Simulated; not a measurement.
Te2Au:

```
Au Te
1.0
     3.59735   -2.20730    0.00000
     3.59735    2.20730    0.00000
    -0.00336    0.00000    5.07030
Au Te
1 2
Direct
  0.00000 0.00000 0.00000
  0.31065 0.31065 0.71167
  0.68935 0.68935 0.28833
```

- Program: an electronic-structure code
- Task: relaxation of cell and atoms
- Functional: BLYP
- Dispersion: D3(BJ)
- Potentials or basis: built-in PAW
- Cutoff: 420 eV (not typed: the program's choice for these potentials)
- k mesh: 7 × 7 × 5
- Occupations: fermi-dirac, width 0.05 eV
- Spin: no spin polarisation

At the start: volume 26.84 Å³/atom.

Task: How do energy, volume and symmetry change on relaxing?

Result: It ends after 8 steps and the volume is 25.98 Å³/atom (-3.2 %); space group C2/m (No. 12, to 0.05 Å).

Step by step:
| step | energy change (eV) | largest force (eV/Å) | volume (Å³) |
| --- | --- | --- | --- |
| 1 | 0.0000 | 0.4671 | 80.52 |
| 2 | -0.0470 | 0.1647 | 79.51 |
| 3 | -0.0707 | 0.1738 | 77.95 |
| 4 | -0.0708 | 0.1030 | 77.37 |
| 5 | -0.0832 | 0.0679 | 78.26 |
| 6 | -0.0846 | 0.0035 | 77.95 |
| 7 | -0.0847 | 0.0032 | 77.94 |
| 8 | -0.0841 | 0.0032 | 77.94 |

Final structure:
```yaml
crystal:
  lattice:
    - [3.62181, -2.08618, 0.01119]
    - [3.62181, 2.08618, 0.01119]
    - [0.01238, 0.00000, 5.15760]
  atoms:
    - { symbol: Au, position: [0.00000, 0.00000, 0.00000] }
    - { symbol: Te, position: [0.32678, 0.32678, 0.70479] }
    - { symbol: Te, position: [0.67322, 0.67322, 0.29521] }
```

Caveat: the plane-wave basis is chosen anew once the cell has moved, so the energies of steps on either side of that aren't comparable; pairwise dispersion overbinds metals, which lowers pressure and volume; the PAW data sets come from PBE, with cores solved anew for the run's functional, which leaves a small shift of forces and pressure.

Run time: the BLYP+D3(BJ) cell relaxation behind this (3 atoms in its input) needed 34 s on 2 threads of Intel Xeon Platinum 8488C (Sapphire Rapids), with a peak memory of 0.53 GiB. Launch command: `dft run input.yaml --threads 2 --pin off --max-ram 5632MiB --backend cpu --events-out ev --progress --plain --runs-dir out`. The host was shared, so the time is rough. The program was a development build.
